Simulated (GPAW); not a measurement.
Nb2GaC:

```xyz
8
Lattice="3.1497 0.0000 0.0000 -1.5749 2.7278 0.0000 0.0000 0.0000 13.5970" Properties=species:S:1:pos:R:3 pbc="T T T"
Nb    1.5749    0.9093    8.0301
Nb    0.0000    1.8185    5.5669
Nb    0.0000    1.8185    1.2316
Nb    1.5749    0.9093   12.3653
Ga    0.0000    1.8185   10.1977
Ga    1.5749    0.9093    3.3992
C     0.0000    0.0000    6.7985
C     0.0000    0.0000    0.0000
```

The cell comes from a database or a generator and needn't be the stable form of this composition.

Program: GPAW 26.7.0. Alike in all runs: no spin polarisation; cell as given; cutoff (eV) 800; smearing fermi-dirac 0.05 eV. Hardware: 1 thread of Arm Neoverse V2, on a shared host.

**Question.** Order these runs on this cell by their wall time, lowest first.
A. task band structure; level LDA; potentials or basis the program's PAW data sets (release 1.2.1) made for this functional, pw; k mesh 6 × 6 × 2; band path GMKGALHA,LM,KH; band points 80; mesh quality coarse
B. task band structure; level r2SCAN; potentials or basis GPAW PAW data sets (gpaw-data 1.2.1), pw; k mesh 6 × 6 × 2; band path GMKGALHA,LM,KH; band points 80; mesh quality coarse
C. task single point; level PBEsol; potentials or basis PAW data sets generated in the run's folder for this functional, pw; k mesh 10 × 10 × 2; mesh quality not flagged

**Answer.** C (200 s), A (480 s), B (1500 s).

Caveats: some runs use coarse meshes.

Not every run made on this cell is shown here.
